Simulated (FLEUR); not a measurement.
NbB2: equation of state with r2SCAN

NbB2:

```
Nb B
1.0
     3.08600    0.00000    0.00000
    -1.54300    2.67255    0.00000
     0.00000    0.00000    3.30600
Nb B
1 2
Direct
  0.00000 0.00000 0.00000
  0.66667 0.33333 0.50000
  0.33333 0.66667 0.50000
```

```yaml
Program: FLEUR MaX-R8.1 (later development tree)
Task: equation of state
Functional: r2SCAN
Potentials_or_basis: all-electron
Basis: FLAPW
Kmax: 4.77 1/bohr
k_mesh: 10 × 10 × 8
Occupations: fermi-dirac, width 0.05 eV
Spin: no spin polarisation
```

The equilibrium volume is 9.23 Å³/atom and the bulk modulus at fixed shape and positions is 297 GPa.

Energy against volume, from the lowest point:
| volume (Å³/atom) | energy (meV/atom) |
| --- | --- |
| 8.543 | 52.00 |
| 8.725 | 26.20 |
| 9.089 | 0.00 |
| 9.452 | 2.54 |
| 9.634 | 12.95 |

Caveat: the meta-GGA is that of a development version, with a GGA for the radial functions and cores and without core tails; the cell was scaled at fixed shape and fractional positions, which overstates the stiffness of a crystal with free parameters, most of all of layers and chains.
